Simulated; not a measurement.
# RbYS$_{2}$: where the heat goes in a short trajectory

Computed with an electronic-structure code, DFT PBE, scalar-relativistic, plane waves, PAW. Settings: plane waves to 420 eV, k-mesh 2×2×2 (shifted by 0.5, 0.5, 0.5 steps), Fermi–Dirac smearing 0.02 eV. The mesh is coarse. No spin polarisation.

16 atoms start on the lattice sites below (V = 431.1 Å³, 1.00 times the source cell's; static pressure 1.32 GPa, largest force component 0.08 eV/Å) with velocities drawn for 200 K; Langevin thermostat aiming at the same temperature, fixed cell, 46 steps of 6 fs.

```
CELL_PARAMETERS angstrom
4.04440 7.00511 0.00000
8.08881 0.00000 0.00000
4.04440 2.33504 -7.60890
ATOMIC_POSITIONS crystal
Rb 0.00000 0.00000 0.00000
Rb 0.00000 0.50000 0.00000
Rb 0.50000 0.00000 0.00000
Rb 0.50000 0.50000 0.00000
Y 0.50000 0.50000 0.50000
Y 0.50000 0.00000 0.50000
Y 0.00000 0.50000 0.50000
Y 0.00000 0.00000 0.50000
S 0.23090 0.23090 0.30730
S 0.23090 0.73090 0.30730
S 0.73090 0.23090 0.30730
S 0.73090 0.73090 0.30730
S 0.76910 0.76910 0.69270
S 0.76910 0.26910 0.69270
S 0.26910 0.76910 0.69270
S 0.26910 0.26910 0.69270
```

```
t (fs) T (K) kinetic energy (meV/atom) potential energy over the first frame (meV/atom) P with the kinetic part (GPa)
   0.0    188                       24.2                                               0.0                           1.42
  18.0    138                       17.8                                               8.9                           1.89
  36.0    149                       19.3                                              17.3                           2.14
  54.0    139                       18.0                                              18.8                           1.97
  72.0    237                       30.6                                              13.3                           1.59
  90.0    194                       25.0                                              14.9                           1.30
 108.0    207                       26.8                                              24.4                           1.54
 126.0    187                       24.2                                              26.2                           1.79
 144.0    181                       23.4                                              22.0                           1.93
 162.0    176                       22.8                                              20.9                           1.95
 180.0    233                       30.1                                              21.6                           1.92
 198.0    191                       24.7                                              24.2                           1.67
 216.0    208                       26.9                                              24.3                           1.52
 234.0    235                       30.3                                              23.7                           1.35
 252.0    214                       27.7                                              24.9                           1.38
 270.0    179                       23.1                                              30.3                           1.58
```

T counts 3N degrees of freedom. Means over every step of the second half, not only the rows shown: T = 206 K, kinetic energy 26.6 meV/atom, potential energy 24.0 meV/atom, P = 1.66 GPa.

**Question.** Does the potential energy follow equipartition for harmonic vibrations?

**Answer.** In a harmonic crystal each vibration holds as much potential as kinetic energy on average; T is counted on all 3N degrees of freedom here, and the thermostat also drives the centre of mass, which has no potential energy, so the share is (N − 1)/N of the kinetic energy, 25.0 meV/atom. The run has 24.0, a ratio of 0.96. That is near one, as for a crystal vibrating about its sites. The time step adds a little: a Verlet scheme lowers a mode's mean kinetic energy against its potential energy by the factor 1 − (ωΔt)²/4. So short a run gives a rough mean.

**Question.** Split the rise of pressure into the kinetic part and the rest. Can a thermal Grüneisen parameter be estimated?

**Answer.** The program counts the kinetic part as N k_B T/V = 0.11 GPa. The pressure lies 0.33 GPa over the static one in all, so the forces add 0.23 GPa. For a harmonic mode with ω ∝ V^(−γ) and an amplitude that scales with the cell, the forces add (2γ − 2/3)U/V, which needs no equipartition; when U equals the kinetic energy K, this and the kinetic part 2K/(3V) sum to the Mie–Grüneisen γE_th/V. With U = N × 24.0 meV, γ = 1/3 + V ΔP_forces/(2U) = 1.13, for harmonic vibrations a mean over the modes weighted by their potential energy, for uniform scaling of the cell (in a layered or otherwise anisotropic crystal this differs from γ under hydrostatic pressure). Most solids fall between 1 and 3, and tetrahedral, framework and layered ones often lower; anharmonic motion and pressure swings in a cell of 16 atoms make this value uncertain by tenths or more. The mean pressure differs by 0.4 GPa between the two halves of this window, worth 1.4 in γ, so slow motion isn't averaged out and the value is a rough guess.

Cost: 1 run of about 10 core-minutes (earlier runs that led there not counted), on Arm Neoverse V1 (shared hosts).